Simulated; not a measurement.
## W3N4: enthalpy against pressure

W3N4, Pm-3m, a = 4.216 Å. The structure is a COD entry; whether it is the stable form wasn't checked. The program: PBE, PAW, 420 eV, Γ-centred 8×8×8 mesh on 7 atoms, Gaussian smearing 0.10 eV; no spin polarisation. Cell and atoms are relaxed at each pressure, and no other structure is tried, so the rows at high pressure may lie past a change of phase. y is the enthalpy over the state at zero pressure; there V0 = 10.706 Å³/atom. The pressures are the targets, met within 0.07 GPa.

```tsv
P (GPa)	y (eV/atom)
-3.0	?
0.0	0.0000
3.0	0.1996
8.0	0.5286
15.0	0.9821
30.0	1.9289
```

Q: Fit y = c1 P + c2 P² + c3 P³ to the other rows, say what c1 and c2 mean, and predict the missing value.

A: Least squares on the rows shown. y = 0.066808 P − 9.4306×10⁻⁵ P² + 3.5285×10⁻⁷ P³. Since dH/dP = V, c1 is V0: 0.066808 eV/GPa × 160.2 = 10.703 Å³ against 10.706; c2 = −V0/(2B0) gives B0 = 354 GPa, where a Birch–Murnaghan fit to the volumes of the same runs (not shown) gives 344 GPa. At P = -3.0 the fit asked for gives -0.2013 eV/atom. The run gave -0.2014 eV/atom, so the fit is 0.0001 eV/atom too high, a small miss on the scale of the series.

Spin–orbit coupling is left out, which can shift energies with elements as heavy as these.

Run times: 6 of the runs behind this (inputs of 7 atoms) took 14 to 39 s of wall time each (median 19 s), on 2 threads of Intel Xeon Platinum 8259CL (Skylake/Cascade Lake). Among them: PBE cell relaxation, 14 s. The hosts were shared, so the times are rough. The program was a development build.
